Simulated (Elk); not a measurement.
# Cu: single point with PBE

Crystal: Cu.

```
Cu
1.0
    -1.44279    1.44279    1.37608
     1.44279   -1.44279    1.37608
     1.44279    1.44279   -1.37608
Cu
1
Direct
  0.00000 0.00000 0.00000
```

This isn't the form of Cu at room conditions, which is fcc.

* Program: Elk 11.2.3 (patched build)
* Task: single point
* Functional: PBE
* Potentials or basis: APW+lo converged
* rgkmax: 10
* k mesh: 13 × 13 × 13
* Occupations: fermi-dirac, width 0.05 eV
* Spin: no spin polarisation

```json
{
  "Band gap on the k mesh": "none (metal or under the smearing width)",
  "Density of states at the Fermi level": "0.33 states/eV per cell"
}
```

Levels at points of the mesh, in eV from the Fermi level:
```tsv
k point	band 7	band 8	band 9	band 10	band 11	band 12
(0.00, 0.00, 0.00)	-3.05	-2.17	-1.96	24.93	24.93	26.18
```

It took 27 s on 4 threads of Arm Neoverse V1, with other jobs on the host, peak memory 0.11 GiB.

Caveat: some core charge leaks from the spheres.
